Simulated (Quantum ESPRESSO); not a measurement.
# WC (P1) in Quantum ESPRESSO: single point with PBEsol+D2

Aim: the single point of WC with PBEsol+D2.

All numbers are computed with Quantum ESPRESSO 7.5; they aren't measurements. Logs are shortened: lines on timing, memory, paths and dates and some standing lists are left out, and cuts for length are marked.

## (1) Starting point

The typed cell holds 4 atoms: a = 3.101 Å, b = 3.101 Å, c = 4.385 Å, α = 90.00°, β = 90.00°, γ = 90.00°.

The cell comes from a database or a generator and needn't be the stable form of this composition.

## (2) Single point, PBEsol+D2

File run.py:

```python
import numpy as np
from ase.calculators.espresso import Espresso, EspressoProfile
from ase.io import read

atoms = read('WC.xyz')

input_data = {
    'control': {'calculation': 'scf', 'prefix': 'pwscf', 'outdir': './tmp', 'tprnfor': True, 'tstress': True, 'disk_io': 'nowf'},
    'system': {'ecutwfc': 82.0, 'nbnd': 26, 'input_dft': 'pbesol', 'occupations': 'smearing', 'smearing': 'fd', 'degauss': 0.00734986, 'vdw_corr': 'grimme-d2'},
    'electrons': {'conv_thr': 8e-10, 'electron_maxstep': 120, 'mixing_beta': 0.5},
}
pseudopotentials = {'C': 'C.upf', 'W': 'W.upf'}
profile = EspressoProfile(command='pw.x', pseudo_dir='pseudo')
dft = Espresso(profile=profile, input_data=input_data, pseudopotentials=pseudopotentials, kpts=(9, 9, 6), koffset=(0, 0, 0))
atoms.calc = dft

print(f'energy {atoms.get_potential_energy():.8f} eV')
print('forces (eV/A)')
print(np.round(atoms.get_forces(), 6))
print('stress (eV/A^3, Voigt)')
print(np.round(atoms.get_stress(), 8))
print(f'Fermi level {dft.get_fermi_level():.4f} eV')
```

File WC.xyz:

```xyz
4
Lattice="0.0000000000 -2.1926840000 -2.1926840000 0.0000000000 2.1926840000 -2.1926840000 4.3853680000 0.0000000000 0.0000000000" Properties=species:S:1:pos:R:3 pbc="T T T"
W      2.1022516600      0.3280017358     -2.4030096041
W      4.2949356600     -1.8646822642     -2.4030096041
C      0.0904323400     -0.3280017358     -1.9823583959
C      2.2831163400      1.8646822642     -1.9823583959
```

Potentials or basis: PseudoDojo 0.4.1 SR PBE standard.

Started as:

```
$ OMP_NUM_THREADS=1 python run.py
```

Log:

```text
energy -4443.13140596 eV
forces (eV/A)
[[ -1.116171 -15.713705   0.730511]
 [ -1.116119 -15.713622   0.730504]
 [  1.116155  15.713655  -0.730511]
 [  1.116134  15.713672  -0.730504]]
stress (eV/A^3, Voigt)
[ 0.04431212 -1.18863399 -0.31644119 -0.44682783  0.02263626 -0.14249255]
Fermi level 21.0389 eV
```

espresso.pwi:

```text
&CONTROL
   calculation      = 'scf'
   tstress          = .true.
   tprnfor          = .true.
   outdir           = './tmp'
   prefix           = 'pwscf'
   disk_io          = 'nowf'
   pseudo_dir       = 'pseudo'
/
&SYSTEM
   nbnd             = 26
   ecutwfc          = 82.0
   occupations      = 'smearing'
   degauss          = 0.00734986
   smearing         = 'fd'
   input_dft        = 'pbesol'
   vdw_corr         = 'grimme-d2'
   ntyp             = 2
   nat              = 4
   ibrav            = 0
/
&ELECTRONS
   electron_maxstep = 120
   conv_thr         = 8e-10
   mixing_beta      = 0.5
/
&IONS
/
&CELL
/
&FCP
/
&RISM
/
ATOMIC_SPECIES
W 183.84 W.upf
C 12.011 C.upf

K_POINTS automatic
9 9 6  0 0 0

CELL_PARAMETERS angstrom
0.00000000000000 -2.19268400000000 -2.19268400000000
0.00000000000000 2.19268400000000 -2.19268400000000
4.38536800000000 0.00000000000000 0.00000000000000

ATOMIC_POSITIONS angstrom
W 2.1022516600 0.3280017358 -2.4030096041  
W 4.2949356600 -1.8646822642 -2.4030096041  
C 0.0904323400 -0.3280017358 -1.9823583959  
C 2.2831163400 1.8646822642 -1.9823583959
```

espresso.pwo:

```text
This program is part of the open-source Quantum ESPRESSO suite
     for quantum simulation of materials; please cite
         "P. Giannozzi et al., J. Phys.:Condens. Matter 21 395502 (2009);
         "P. Giannozzi et al., J. Phys.:Condens. Matter 29 465901 (2017);
         "P. Giannozzi et al., J. Chem. Phys. 152 154105 (2020);
     in publications or presentations arising from this work. More details at

Warning: card &CELL ignored
Warning: card &FCP ignored
Warning: card &RISM ignored

     IMPORTANT: XC functional enforced from input :
     Exchange-correlation= PBESOL
                           (   1   4  10   8   0   0   0)
     Any further DFT definition will be discarded
     Please, verify this is what you really want

     Found identity + (  0.5000  0.5000 -0.5000) symmetry
     This is a supercell, fractional translations are disabled

     G-vector sticks info
     --------------------
     sticks:   dense  smooth     PW     G-vecs:    dense   smooth      PW
     Sum         885     885    261                28555    28555    4549

     Using Slab Decomposition

     bravais-lattice index     =            0
     lattice parameter (alat)  =       5.8599  a.u.
     unit-cell volume          =     284.5671 (a.u.)^3
     number of atoms/cell      =            4
     number of atomic types    =            2
     number of electrons       =        36.00
     number of Kohn-Sham states=           26
     kinetic-energy cutoff     =      82.0000  Ry
     charge density cutoff     =     328.0000  Ry
     scf convergence threshold =      8.0E-10
     mixing beta               =       0.5000
     number of iterations used =            8  plain     mixing
     Exchange-correlation= PBESOL
                           (   1   4  10   8   0   0   0)

     celldm(1)=   5.859896  celldm(2)=   0.000000  celldm(3)=   0.000000
     celldm(4)=   0.000000  celldm(5)=   0.000000  celldm(6)=   0.000000

     crystal axes: (cart. coord. in units of alat)
               a(1) = (   0.000000  -0.707107  -0.707107 )
               a(2) = (   0.000000   0.707107  -0.707107 )
               a(3) = (   1.414214   0.000000   0.000000 )

     reciprocal axes: (cart. coord. in units 2 pi/alat)
               b(1) = (  0.000000 -0.707107 -0.707107 )
               b(2) = (  0.000000  0.707107 -0.707107 )
               b(3) = (  0.707107  0.000000  0.000000 )

     PseudoPot. # 1 for W  read from file:
     W.upf
     Pseudo is Norm-conserving + core correction, Zval = 14.0
     Generated using ONCVPSP code by D. R. Hamann
     Using radial grid of 1396 points,  8 beta functions with:
                l(1) =   0
                l(2) =   0
                l(3) =   1
                l(4) =   1
                l(5) =   2
                l(6) =   2
                l(7) =   3
                l(8) =   3

     PseudoPot. # 2 for C  read from file:
     C.upf
     Pseudo is Norm-conserving + core correction, Zval =  4.0
     Generated using ONCVPSP code by D. R. Hamann
     Using radial grid of 1248 points,  4 beta functions with:
                l(1) =   0
                l(2) =   0
                l(3) =   1
                l(4) =   1

     atomic species   valence    mass     pseudopotential
     W                14.00   183.84000     W ( 1.00)
     C                 4.00    12.01100     C ( 1.00)

     No symmetry found

   Cartesian axes

     site n.     atom                  positions (alat units)
         1        W      tau(   1) = (   0.6779437   0.1057755  -0.7749335  )
         2        W      tau(   2) = (   1.3850505  -0.6013313  -0.7749335  )
         3        C      tau(   3) = (   0.0291630  -0.1057755  -0.6392800  )
         4        C      tau(   4) = (   0.7362698   0.6013313  -0.6392800  )

     -------------------------------------------------
     Parameters for Dispersion (Grimme-D2) Correction:
     -------------------------------------------------
       atom      VdW radius       C_6

        W          3.349       2818.308
        C          2.744         60.710

     number of k points=   244  Fermi-Dirac smearing, width (Ry)=  0.0073

     Number of k-points >= 100: set verbosity='high' to print them.

     Dense  grid:    28555 G-vectors     FFT dimensions: (  36,  36,  48)

     Initial potential from superposition of free atoms

     starting charge      35.9989, renormalised to      36.0000
     Starting wfcs are   28 randomized atomic wfcs

     Self-consistent Calculation

     iteration #  1     ecut=    82.00 Ry     beta= 0.50
     Davidson diagonalization with overlap
     ethr =  1.00E-02,  avg # of iterations =  3.4

     total energy              =    -326.16027230 Ry
     estimated scf accuracy    <       1.24143383 Ry

     iteration #  2     ecut=    82.00 Ry     beta= 0.50
     Davidson diagonalization with overlap
     ethr =  3.45E-03,  avg # of iterations =  2.0

     total energy              =    -326.51111764 Ry
     estimated scf accuracy    <       0.29502869 Ry

     iteration #  3     ecut=    82.00 Ry     beta= 0.50
     Davidson diagonalization with overlap
     ethr =  8.20E-04,  avg # of iterations =  1.6

     total energy              =    -326.56182814 Ry
     estimated scf accuracy    <       0.00596510 Ry

     iteration #  4     ecut=    82.00 Ry     beta= 0.50
     Davidson diagonalization with overlap
     ethr =  1.66E-05,  avg # of iterations =  6.2

     total energy              =    -326.56382562 Ry
     estimated scf accuracy    <       0.00148575 Ry

     iteration #  5     ecut=    82.00 Ry     beta= 0.50
     Davidson diagonalization with overlap
     ethr =  4.13E-06,  avg # of iterations =  2.9

     total energy              =    -326.56414232 Ry
     estimated scf accuracy    <       0.00009867 Ry

     iteration #  6     ecut=    82.00 Ry     beta= 0.50
     Davidson diagonalization with overlap
     ethr =  2.74E-07,  avg # of iterations =  2.1

     total energy              =    -326.56415490 Ry
     estimated scf accuracy    <       0.00005451 Ry

     iteration #  7     ecut=    82.00 Ry     beta= 0.50
     Davidson diagonalization with overlap
     ethr =  1.51E-07,  avg # of iterations =  1.1

     total energy              =    -326.56416308 Ry
     estimated scf accuracy    <       0.00000081 Ry

     iteration #  8     ecut=    82.00 Ry     beta= 0.50
     Davidson diagonalization with overlap
     ethr =  2.25E-09,  avg # of iterations =  4.1

     total energy              =    -326.56416356 Ry
     estimated scf accuracy    <       0.00000016 Ry

     iteration #  9     ecut=    82.00 Ry     beta= 0.50
     Davidson diagonalization with overlap
     ethr =  4.37E-10,  avg # of iterations =  1.8

     total energy              =    -326.56416357 Ry
     estimated scf accuracy    <       0.00000002 Ry

     iteration # 10     ecut=    82.00 Ry     beta= 0.50
     Davidson diagonalization with overlap
     ethr =  5.54E-11,  avg # of iterations =  2.1

     total energy              =    -326.56416358 Ry
     estimated scf accuracy    <          2.2E-09 Ry

     iteration # 11     ecut=    82.00 Ry     beta= 0.50
     Davidson diagonalization with overlap
     ethr =  6.08E-12,  avg # of iterations =  2.2

     End of self-consistent calculation

     Number of k-points >= 100: set verbosity='high' to print the bands.

     the Fermi energy is    21.0389 ev

!    total energy              =    -326.56416358 Ry
     estimated scf accuracy    <          1.5E-10 Ry
     smearing contrib. (-TS)   =      -0.00461269 Ry
     internal energy E=F+TS    =    -326.55955089 Ry

     The total energy is F=E-TS. E is the sum of the following terms:
     one-electron contribution =     -34.54617769 Ry
     hartree contribution      =      40.40762973 Ry
     xc contribution           =     -75.06473460 Ry
     ewald contribution        =    -257.09111598 Ry
     Dispersion Correction     =      -0.26515235 Ry

     convergence has been achieved in  11 iterations

     Forces acting on atoms (cartesian axes, Ry/au):

     atom    1 type  1   force =    -0.04341213   -0.61116588    0.02841234
     atom    2 type  1   force =    -0.04341011   -0.61116265    0.02841210
     atom    3 type  2   force =     0.04341154    0.61116393   -0.02841235
     atom    4 type  2   force =     0.04341069    0.61116460   -0.02841209

     Total force =     1.226725     Total SCF correction =     0.000017

     Computing stress (Cartesian axis) and pressure

          total   stress  (Ry/bohr**3)                   (kbar)     P=      780.13
  -0.00048262   0.00155194  -0.00024654          -71.00      228.30      -36.27
   0.00155194   0.01294586   0.00486657          228.30     1904.40      715.90
  -0.00024654   0.00486657   0.00344648          -36.27      715.90      506.99

=------------------------------------------------------------------------------=
   JOB DONE.
=------------------------------------------------------------------------------=
```

Run time: 7.4 min. Hardware: 1 thread of Intel Xeon Platinum 8259CL at 2.50GHz (Skylake/Cascade Lake), shared host; peak memory 0.41 GiB.

Results:

- Free energy: -4443.1318 eV
- Pressure: 78.0 GPa
- Largest force: 15.770 eV/Å
- Band gap on the k mesh: none (metal or under the smearing width)

Forces in eV/Å, atoms in the order of the input:
```
W    -1.116 -15.714   0.731
W    -1.116 -15.714   0.731
C     1.116  15.714  -0.731
C     1.116  15.714  -0.731
```

Levels at points of the mesh, in eV from the Fermi level:
```
            k point  band 14  band 15  band 16  band 17  band 18  band 19  band 20  band 21  band 22  band 23
 (0.00, 0.00, 0.00)    -5.36    -4.94    -3.95    -2.06    -0.31     2.27     2.89     2.92     3.26     4.00
(0.00, 0.00, -0.50)    -5.78    -4.67    -4.67    -1.08    -1.08    -0.46    -0.46     3.10     3.10     7.32
```

Caveat: D2 keeps the scale fitted for PBE; the potentials were made for another functional, which shifts forces and pressure; the pressure on the cell as given is tens of GPa; pairwise dispersion overbinds metals, which lowers pressure and volume.

## (3) The reference run

An earlier run on the cell as given: functional PBE; potentials or basis SSSP 1.3 efficiency PBE; cutoff 748 eV; density cutoff 5987 eV; k mesh 9 × 9 × 6; occupations fermi-dirac, width 0.05 eV; no spin polarisation.

* Pressure: 98.4 GPa
* Largest force: 16.285 eV/Å
* Band gap on the k mesh: none (metal or under the smearing width)
